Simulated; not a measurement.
**ScAl₃: experiment and calculation**

**Experimental background.**

From “A Combined Experimental and First-Principles Based Assessment of Finite-Temperature Thermodynamic Properties of Intermetallic Al3Sc”, 2021, pmc:8067998, for a bulk crystal of ScAl3 at 300 K: lattice constant a 4.103 Å.

These are results of DFT PBE, scalar-relativistic, plane waves, PAW, not measurements.

Plane waves to 420 eV, a k mesh through Γ of 12×12×12 on the computed 4-atom cell and Gaussian smearing (0.10 eV); no spin polarisation.

Relaxed structure:

```cif
data_structure
_symmetry_space_group_name_H-M 'P 1'
_symmetry_Int_Tables_number 1
_cell_length_a 4.1057
_cell_length_b 4.1057
_cell_length_c 4.1057
_cell_angle_alpha 90.000
_cell_angle_beta 90.000
_cell_angle_gamma 90.000
_cell_volume 69.21
loop_
_atom_site_label
_atom_site_type_symbol
_atom_site_fract_x
_atom_site_fract_y
_atom_site_fract_z
_atom_site_occupancy
Sc1 Sc 0.00000 0.00000 0.00000 1
Al1 Al 0.00000 0.50000 0.50000 1
Al2 Al 0.50000 0.00000 0.50000 1
Al3 Al 0.50000 0.50000 0.00000 1
```

```json
{"Space group": "Pm-3m (No. 221)", "Volume per atom": "17.30 Å³", "Formation energy from the elements' standard states (uncorrected)": "-0.453 eV/atom", "Kohn–Sham band gap": "none (metal)", "Density of states at the Fermi level": "1.3 states/eV per cell", "Orbital (Löwdin) character within 0.5 eV of the Fermi level": "Al 3p 42 %, Sc 3d 42 %, Al 3s 10 %", "Bader charge by site (e)": "Sc (1 in the cell) 1.16, Al (3 in the cell) -0.39"}
```

Measured lattice constant a of ScAl3: 4.103 Å (300 K; quoted in “A Combined Experimental and First-Principles Based Assessment of Finite-Temperature Thermodynamic Properties of Intermetallic Al3Sc”, 2021, pmc:8067998). This calculation gives 4.106 Å (+0.1 %). The calculation is for 0 K without zero-point motion.

The cell was found from a structure generator's guess, not taken from experiment. Löwdin shares on free-atom orbitals overweight diffuse shells.

Wall-clock times with 4 atoms in the input, where recorded: PBE cell relaxation, 26 s; PBE single point, 38 s. They ran on one thread of Intel Xeon Platinum 8259CL (Skylake/Cascade Lake). Launch command: `dft run input.yaml --threads 1 --pin off --max-ram 2560MiB --backend cpu --events-out ev --progress --plain --runs-dir out`. The times give a sense of scale, and aren't a controlled comparison. The hosts were shared, and the program was a development build.
